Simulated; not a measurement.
Crystal: TaNi3.

```
CELL_PARAMETERS angstrom
-1.81350 1.81350 3.72750
1.81350 -1.81350 3.72750
1.81350 1.81350 -3.72750
ATOMIC_POSITIONS crystal
Ta 0.00000 0.00000 0.00000
Ni 0.50000 0.50000 0.00000
Ni 0.25000 0.75000 0.50000
Ni 0.75000 0.25000 0.50000
```

Base run:

* Program: an electronic-structure code
* Functional: PBE
* Potentials or basis: built-in PAW
* Cutoff: 420 eV (not typed: the program's choice for these potentials)
* k mesh: 9 × 9 × 9
* Occupations: fermi-dirac, width 0.05 eV
* Spin: collinear spin, ferromagnetic start
* Starting moments: [0.0, 1.5, 1.5, 1.5] μB
* Fixed moment: 4.5 μB

Its results: pressure 16.5 GPa; site moments Ta +0.69; Ni +1.20, +1.01 μB.

Q: The run is repeated on the same cell with these changes: fixed moment from 4.5 μB to 1.5 μB; moments at the start from [0.0, 1.5, 1.5, 1.5] to [0.0, 0.5, 0.5, 0.5]. What comes out?

A: Pressure 4.8 GPa; site moments Ta +0.20; Ni +0.40, +0.36 μB.

Caveats: the total moment is fixed, so each spin has its own Fermi level; the thresholds are loose for stress.

Run times: of two timed runs behind this (PBE single point; inputs of 4 atoms), the shorter took 13 s of wall time and the longer 21 s, on 2 threads of Arm Neoverse V1. The hosts were shared, and the program was a development build.
